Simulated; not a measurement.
MoSe2: course of a relaxation

Computed with an electronic-structure code, DFT r2SCAN, scalar-relativistic, plane waves, PAW. (500 eV cutoff, 12×12×2 k-mesh, Gaussian smearing of 0.02 eV, no spin polarisation)

What was changed in Te2Mo: Te → Se on all its sites, cell and atoms relaxed.

Command:

```bash
dft run input.yaml --threads 1 --pin off --max-ram 2560MiB --backend cpu --events-out ev --progress --plain --runs-dir out
```

Input:

```yaml
crystal:
  lattice:
    - [3.320902371, 0.0, 0.0]
    - [-1.6604511855, 2.8759858167, 0.0]
    - [0.0, 0.0, 16.4687800036]
  atoms:
    - { symbol: Se, position: [0.3333333333, 0.6666666667, 0.899719497] }
    - { symbol: Se, position: [0.3333333333, 0.6666666667, 0.100280503] }
    - { symbol: Mo, position: [0.0, 0.0, 0.0] }
basis:
  ecutwfc: 500
kpoints:
  mp_grid: { grid: [12, 12, 2] }
hamiltonian:
  xc: r2scan
scf:
  occupations: { method: gaussian, width: 0.02 }
output:
  forces: true
  stress: true
  eigenvalues: true
  write_density: true
  write_potential: true
  elf: true
  volumetric_format: npy
relax:
  adjacent_minimum: "off"
  f_tol: 0.01
  max_steps: 60
  cell: { stress_tol: 0.1 }
```

F is the free energy. Steps run on the plane waves of an earlier cell, but the last one, and at times one on the way, on a freshly chosen basis, so a repeated geometry can differ a little in energy.

Steps:

| step | F − F(1) (eV) | largest force component (eV/Å) | V (Å³/atom) | P (GPa) |
| --- | --- | --- | --- | --- |
| 1 | 0.0000 | 0.021 | 52.430 | 0.00 |
| 2 | 0.0001 | 0.043 | 52.272 | -0.03 |
| 3 | -0.0001 | 0.000 | 52.370 | 0.00 |
| 4 | -0.0001 | 0.000 | 52.370 | 0.00 |

Relaxed structure:

```yaml
crystal:
  lattice:
    - [3.31893, 0.00000, 0.00000]
    - [-1.65946, 2.87428, 0.00000]
    - [0.00000, 0.00000, 16.46924]
  atoms:
    - { symbol: Se, position: [0.33333, 0.66667, 0.89961] }
    - { symbol: Se, position: [0.33333, 0.66667, 0.10039] }
    - { symbol: Mo, position: [0.00000, 0.00000, 0.00000] }
```

It takes space group P-6m2 (No. 187, hexagonal). Conventional cell: a = 3.319 Å, b = 3.319 Å, c = 16.469 Å, α = 90.00°, β = 90.00°, γ = 120.00°. Se (site symmetry 3m) has 3 Mo at 2.53 Å as nearest neighbours. Mo (site symmetry -6m2) has 6 Se at 2.53 Å as nearest neighbours.

The run converged. The run took 2.5 min on 1 thread of Arm Neoverse V2, with other jobs on the host, peak memory 0.73 GiB.